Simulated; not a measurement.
## E(M) for CrAgO2 (R-3m)

```
Cr Ag O
1.0
     1.49250    0.86170    6.17000
    -1.49250    0.86170    6.17000
     0.00000   -1.72339    6.17000
Cr Ag O
1 1 2
Direct
  0.50000 0.50000 0.50000
  0.00000 0.00000 0.00000
  0.11190 0.11190 0.11190
  0.88810 0.88810 0.88810
```

The geometry is a structure as deposited in COD, held fixed and not relaxed.

Common settings: PBE, 11×11×11 k mesh, Fermi–Dirac smearing of 0.03 eV. PAW means the program on its default frozen-core files; LAPW is all-electron LAPW. Site moments are integrated in spheres about the atoms, whose radii differ between the methods. Start moments of the first PAW run (μB): Cr1 3.

Each run fixes M = N↑ − N↓ with two Fermi levels; the holding field B = (E_F↑ − E_F↓)/2μB is the slope of the free energy against M over μB. Energies count from each method's free run. The held moment starts on the atoms that carry the free run's moments.

The free PAW run: Site moments (μB): Cr1 2.40, Ag2 0.02, O3 0.01, O4 0.01. Cell moment 3.00 μB.

```
M (μB/cell)  ΔF PAW (meV/cell)  ΔF LAPW (meV/cell)  B, PAW (T)  largest site moment, PAW (μB)  pressure, PAW (GPa)
       0.00            +1298.3             +1314.0           –                           0.00                    ?
       0.99                  –              +807.6           –                              –                    –
       2.01             +627.3                   –      -11209                           1.82                  1.2
       2.70             +166.1                   –      -11045                           2.27                  3.5
       3.30             +369.8                   –      +23769                           2.45                    ?
       3.75            +1037.9             +1039.6      +27510                           2.50                  7.2
       4.50            +2412.5                   –      +36314                           2.54                 11.4
```

**Question.** Fill in "pressure, PAW (GPa)" for the row "0.00".

**Answer.** -2.9.

**Question.** Give the missing entry: row "3.30", column "pressure, PAW (GPa)".

**Answer.** 5.3.

Against an unpolarised PAW run, spin polarisation gains 324.6 meV per atom; the pressure goes from -2.9 to 4.2 GPa, the usual magnetovolume effect: the magnetic state wants the larger volume.

**Question.** Check μB·B = dF/dM between M = 2.01 and 2.70 μB with the PAW numbers.

**Answer.** ΔF/ΔM = -461.2 meV / 0.69 = -668.5 meV per μB, which is -11548 T with μB = 0.05788 meV/T. The mean of the two holding fields is -11127 T. The slope equals the mean of B over the step, so the two agree where B(M) is nearly straight between its ends, and here they lie within a tenth of each other.

Separate runs put a uniform field on the spins (g = 2):

```tsv
field (T)	M PAW (μB/cell)	M LAPW (μB/cell)
200	3.000	–
1000	3.000	–
3000	3.000	3.000
```

The rows needn't lie on one branch: at M = 0 the run is unmagnetised, so slopes across such rows needn't follow B.

The runs typed with the search for lower states off end where their start leads. The magnetic state is the one that this cell and start allow. It needn't be the compound's measured order, which may need a larger cell or be absent. Left out because it may lie on a higher state: PAW, total moment held at 0.99 μB.

Time and hardware: 16 timed runs behind this (inputs of 4 atoms) took 6.1 s to 3.5 min of wall time each (median 19 s), on 2 threads of Arm Neoverse V1. Launch command: `dft run input.yaml --threads 2 --pin off --max-ram 6144MiB --backend cpu --events-out ev --progress --plain --runs-dir out`. The hosts were shared with other jobs. The program was a development build.
